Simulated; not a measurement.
**BaAl₂Te₄ squeezed and stretched**

A database entry relaxed whole under r2SCAN (P4/nbm):

```
Ba Al Te
1.0
     8.65195    0.00000    0.00000
     0.00000    8.65195    0.00000
     0.00000    0.00000    6.74174
Ba Al Te
2 4 8
Cartesian
  0.0000 0.0000 0.0000
  4.3260 4.3260 0.0000
  4.3260 0.0000 0.0000
  0.0000 4.3260 0.0000
  4.3260 0.0000 3.3709
  0.0000 4.3260 3.3709
  5.7594 7.2185 5.0542
  1.4334 5.7594 5.0542
  2.8926 1.4334 5.0542
  7.2185 2.8926 5.0542
  5.7594 1.4334 1.6876
  1.4334 2.8926 1.6876
  2.8926 7.2185 1.6876
  7.2185 5.7594 1.6876
```

The cell was scaled uniformly, its shape held, and the atoms relaxed at each volume with plane-wave PAW DFT (r2SCAN, 500 eV, 4×4×4 Γ-centred mesh, fermi-dirac occupations of width 0.020 eV; no spin, no spin-orbit coupling). One row is withheld.

| volume (Å³/atom) | energy over the lowest (meV/atom) | pressure (GPa) | gap over mesh and path (eV) |
| --- | --- | --- | --- |
| 33.884 | 11.2 | 1.74 | 1.834 |
| 34.605 | 4.8 | 1.11 | 1.913 |
| 35.326 | 1.2 | 0.51 | 1.976 |
| 36.047 | 0.0 | 0.01 | 2.032 |
| 36.768 | ? | ? | ? |
| 37.489 | 4.1 | -0.89 | 2.052 |
| 38.210 | 8.8 | -1.23 | 2.066 |

Question: Fit the pressures of the other rows to the third-order Birch-Murnaghan form.

Answer: With f = [(V₀/V)^(2/3) − 1]/2 and P = 3B₀f(1 + 2f)^(5/2)[1 + 3(B₀′ − 4)f/2], least squares gives V₀ = 36.05 Å³ an atom, B₀ = 24.5 GPa and B₀′ = 4.7; the rows miss the fit by 0.02 GPa. The slope of the energies differs from these pressures by less than 0.05 GPa.

Question: How does the gap move with volume?

Answer: It runs from 1.83 eV at the smallest volume to 2.07 eV at the largest, not along one parabola: a band edge changes its place in the zone on the way, so no one slope is given.

Question: What does the withheld row hold?

Answer: The fit gives -0.46 GPa at 36.768 Å³; the run gave -0.46 GPa and 1.0 meV an atom. Its gap is 2.043 eV.

Caveats: the shape of the cell was held, so B₀ is an upper bound where the axes differ in stiffness; 0 K, fixed nuclei; the symmetry was kept, and this need not be the phase that is stable at 0 K; one mesh for all volumes; r2SCAN gaps lie as a rule under measured ones; no spin-orbit coupling, which narrows gaps of heavier elements; pressure is positive in compression.

Time and hardware: 8 timed runs behind this (inputs of 14 atoms) took 1.9 to 3.4 min of wall time each (median 2.7 min), on 4 threads of Arm Neoverse V2. Launch command: `dft run input.yaml --threads 4 --pin off --max-ram 10240MiB --backend cpu --events-out ev --progress --plain --runs-dir out`. The hosts were shared, and the program was a development build.
